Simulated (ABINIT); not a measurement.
A run of ABINIT 10.8.3 (patched build) is set up as follows.

The input run.abi:

```
# Pseudopotentials
pp_dirpath "./"
pseudos "Ni.GGA_PBE-JTH.xml, O.GGA_PBE-JTH.xml"

# Structure
acell 2.8146351438 2.8146351438 4.8022783058 Angstrom
rprim
     0.8660802823    -0.4999049355     0.0000000000
     0.8660802823     0.4999049355     0.0000000000
    -0.3346999440     0.0000000000     0.9423247569
ntypat 2
znucl 28 8
natom 3
typat 1 2 2
xcart
     0.0000000000     0.0000000000     0.0000000000
     0.0413239668     0.0000000000     3.4799601119
     3.2267537533     0.0000000000     1.0453456253 Angstrom
chkprim 0
chksymtnons 0
tolsym 1.0e-6

# Plane-wave basis
ecut 41.0
pawecutdg 63.0
pawxcdev 0

# k points
kptopt 1
ngkpt 11 11 6
nshiftk 1
shiftk 0.0 0.0 0.0

# Exchange and correlation
ixc 11

# Bands and occupations
nband 20
occopt 3
tsmear 0.05 eV

# Spin
nsppol 2
spinat
     0.0000000000     0.0000000000     1.0000000000
     0.0000000000     0.0000000000     0.0000000000
     0.0000000000     0.0000000000     0.0000000000

# SCF cycle
nstep 100
tolvrs 1.0e-9

# Output
iomode 3
prtwf 0
prtden 0
prteig 0
prtebands 0
enunit 1
```

Potentials or basis: JTH PAW PBE v2.0.

The run is started by

```bash
$ mpirun --bind-to none -np 4 abinit run.abi > log 2>&1
```

(1) Estimate the largest force.

(2) Predict the band gap on the k mesh.

(3) What does it give for the pressure?

## Answers

(1) 1.727 eV/Å.

(2) 0.74 eV, indirect (least direct gap 0.89 eV).

(3) -9.5 GPa.

Caveat: small starting moments can end in a higher magnetic state in this program; an odd mesh through Γ misses points on the zone boundary, where band edges often lie; forces of over 1 eV/Å show positions far from the minimum, so gaps and moduli don't describe the material at rest.

The PBE single point behind this (3 atoms in its input) needed 4.3 min of wall time on 4 MPI ranks of Arm Neoverse V2. The host was shared, so the time is rough.
